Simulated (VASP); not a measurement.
Runs of VASP 6.6.1 on Nb2CS2. The cell holds a slab with vacuum, 10 atoms: a = 3.274 Å, b = 3.274 Å, c = 28.751 Å, α = 90.00°, β = 90.00°, γ = 120.00°. 

```csv
level,gap on the mesh (eV),largest force (eV/Å),work function (eV)
PW91,none,(b),5.91
BLYP,none,3.81,(a)
RPBE,none,3.64,5.75
PBEsol,none,3.40,5.88
revPBE,none,3.62,5.75
```

Alike in all rows: task work function; potentials or basis VASP PAW PBE potentials, release 64 (S, Nb_sv, C); no spin polarisation; cell as given; k mesh 7 × 7 × 1; cutoff (eV) 520; smearing fermi-dirac 0.05 eV.

Problem. Fill in the values left out.

Solution. (a) 5.64; (b) 3.61.

Caveats: the PAW data sets were made with another functional, which shifts forces and pressure a little.

A k mesh can miss the band edges, and the runs leave out spin-orbit coupling on Nb.

A gap of «none» marks a metal or a gap under the smearing width.

Runs at the PBE level aren't shown here.

Cost: 5 timed runs behind this took 2.3 to 4.3 min of wall time each (median 2.4 min), on one MPI rank of AMD EPYC 9R45 (Zen 5). Launch command: `mpirun -np 1 vasp_std > vasp.out`. The hosts were shared, so the times are rough.
